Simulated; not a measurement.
Input for the program (plane-wave DFT, PAW):

```yaml
crystal:
  lattice:
    - [4.489, 0.0, 0.0]
    - [0.0, 4.489, 0.0]
    - [0.0, 0.0, 3.09]
  atoms:
    - { symbol: Rh, position: [0.0, 0.0, 0.0], spin: 1.0 }
    - { symbol: Rh, position: [0.5, 0.5, 0.5], spin: 1.0 }
    - { symbol: O, position: [0.307, 0.307, 0.0] }
    - { symbol: O, position: [0.193, 0.807, 0.5] }
    - { symbol: O, position: [0.693, 0.693, 0.0] }
    - { symbol: O, position: [0.807, 0.193, 0.5] }
basis:
  ecutwfc: 420
kpoints:
  mp_grid: { grid: [4, 4, 6] }
hamiltonian:
  xc: pbe
scf:
  occupations: { method: gaussian, width: 0.1 }
  lower_state_search: "off"
output:
  forces: true
  stress: true
  eigenvalues: true
  populations: true
magnetization:
  spin_polarized: true
```

Run as
```bash
dft run input.yaml --threads 1 --pin off --max-ram 2560MiB --backend cpu --events-out ev --progress --plain --runs-dir out
```

Method: DFT PBE, scalar-relativistic, plane waves, PAW.

Part of what the program printed, abridged (final results; tables in files aren't shown):

```
WARN: the starting moments were not kept: the SCF closed with an absolute magnetisation of 5.0e-6 μB, where they sum to 2 μB in size (2 sites). That is at most 0.1 of that sum. Measured as dr2_m measures the in/out step, that magnetisation stands 6.0e-12 eV from none, at or under the dr2_threshold of 1.0e-7 eV: it is no larger than a step whose dr2_m would equal this threshold. The system may hold no moment; this SCF shows only that its start led to no more than that. To try another start: raise the starting moments (crystal.atoms[].spin, magnetization.per_species, magnetization.initial_magnetization, or on a non-collinear deck that types none of these the spinor_matrix: blocks that start it ...
SCF 1 converged in 17 iterations: F = -15070.422828 eV  dr2 = 3.20e-11
SCF converged after 17 iterations
Magnetization: 0.0000 μB (29.0000 up, 29.0000 down)
Absolute magnetization: 0.0000 μB (∫|ρ↑−ρ↓|, with the PAW one-centre terms)
Spin contamination: 0.0000 ħ² per cell (⟨S²⟩ above its minimum at these occupations)
Per-site moments (μB) at R_I (Å): [(9.86650400e-7, 0.80394609), (9.86650400e-7, 0.80394609), (1.47872715e-7, 0.80394609), (1.47872715e-7, 0.80394609), (1.47872715e-7, 0.80394609), (1.47872715e-7, 0.80394609)]
Free energy (F): -15070.422828 eV
Harris-Foulkes:  -15070.422828 eV  (|F-HF|=2.00e-11)
Internal energy: -15070.402712 eV  (E = F + TS)
E sigma→0 (E₀):  -15070.412770 eV
Entropy (-TS):   -0.020116 eV (-3.353 meV/atom)
Fermi energy:    12.731841 eV
--- Per-component energies (eV) ---
  E_band       = -444.638891
  E_kinetic    = 1838.237816
  E_local      = -5476.215072  (includes V_loc(G=0)·N_el)
  E_nonlocal   = 897.517180
  E_hartree    = 1951.154770
  E_xc         = -734.196719
  E_vxc        = -927.623330  (∫ρ·V_xc dr)
  E_paw        = -7802.390004  (= ΣΔE_a)
  E_vpaw       = -678.876882  (= ΣTr[D̂ρ^β])
  E_aug_tail   = 0.011794  (compensation charges beyond the density's cutoff)
  E_ewald      = -5744.522476
  E_smearing   = -0.020116  (= −TS)
--- Forces (eV/Å), atoms counted from 1 ---
  atom   1  Rh     0.00000000     0.00000000     0.00000000
  atom   2  Rh     0.00000000     0.00000000     0.00000000
  atom   3  O     -0.04344805    -0.04344805     0.00000000
  atom   4  O      0.04344805    -0.04344805     0.00000000
  atom   5  O      0.04344805     0.04344805     0.00000000
  atom   6  O     -0.04344805     0.04344805     0.00000000
--- Stress (GPa, compression-positive) ---
        5.448067       0.000000       0.000000
        0.000000       5.448067       0.000000
        0.000000       0.000000       6.712544
  P = ⅓ Tr σ = 5.8696 GPa (58.696 kbar)
--- Band table (eV; the first three rows and the last of 48) ---
  k-point 0 ↑: bands = ["-67.1199", "-67.1161", "-35.0877", "-35.0877", "-34.9549", "-34.9397", "-34.8707", "-34.8707", "-7.4057", "-6.2757", "-5.3705", "-5.3705", "4.1267", "4.2783", "5.6217", "5.6404", "5.6404", "8.5472", "8.6249", "8.6249", "10.0909", "10.1459", "10.3277", "10.3350", "10.3350", "10.6804", "10.6804", "10.9148", "11.2846", "13.0490", "13.6050", "16.3142", "16.3142", "17.5817", "18.8823", "22.5621"]
  k-point 1 ↑: bands = ["-67.1180", "-67.1147", "-35.0851", "-35.0851", "-34.9848", "-34.9717", "-34.8664", "-34.8664", "-7.1721", "-6.1623", "-5.4992", "-5.4992", "4.3893", "4.6389", "5.7860", "5.7860", "5.9059", "7.7149", "8.7465", "8.8088", "8.8088", "9.3480", "9.3480", "10.2477", "10.9093", "11.0142", "11.0757", "11.7206", "11.7206", "13.3861", "13.6534", "15.7628", "15.7628", "17.0150", "19.7027", "23.5017"]
  k-point 2 ↑: bands = ["-67.1139", "-67.1119", "-35.0799", "-35.0799", "-35.0434", "-35.0359", "-34.8578", "-34.8578", "-6.6197", "-5.9960", "-5.7463", "-5.7463", "4.9530", "5.3706", "6.1962", "6.1962", "6.6743", "6.7221", "7.5065", "8.1646", "8.1646", "9.3150", "9.3858", "9.3858", "10.7602", "11.2610", "11.3427", "12.6336", "12.6336", "12.8005", "14.4735", "15.0061", "15.0061", "15.7670", "21.5841", "25.2472"]
  k-point 23 ↓: bands = ["-67.1111", "-67.1111", "-35.0779", "-35.0779", "-35.0700", "-35.0700", "-34.8539", "-34.8539", "-5.9896", "-5.9896", "-5.9742", "-5.9742", "5.7153", "5.7153", "5.7394", "5.7394", "6.3319", "6.3319", "7.6751", "7.6751", "8.9716", "8.9716", "10.2845", "10.2845", "10.9461", "10.9461", "11.7349", "11.7349", "12.2414", "12.2414", "14.7492", "14.7492", "15.4605", "15.4605", "23.1475", "23.1475"]
--- Löwdin populations: 6 sites ---
  site symbol q [e]    m [muB]
     0     Rh     15.7004     0.0000
     1     Rh     15.7004     0.0000
     2      O      6.5942     0.0000
     3      O      6.5942     0.0000
     4      O      6.5942     0.0000
     5      O      6.5942     0.0000
  spilling = 0.003838 (of n_electrons = 58.000000)
```

Self-consistency was reached.

The run took 9.6 s on 1 thread of Arm Neoverse V2 (shared host), peak memory 0.36 GiB.

The k mesh is coarse.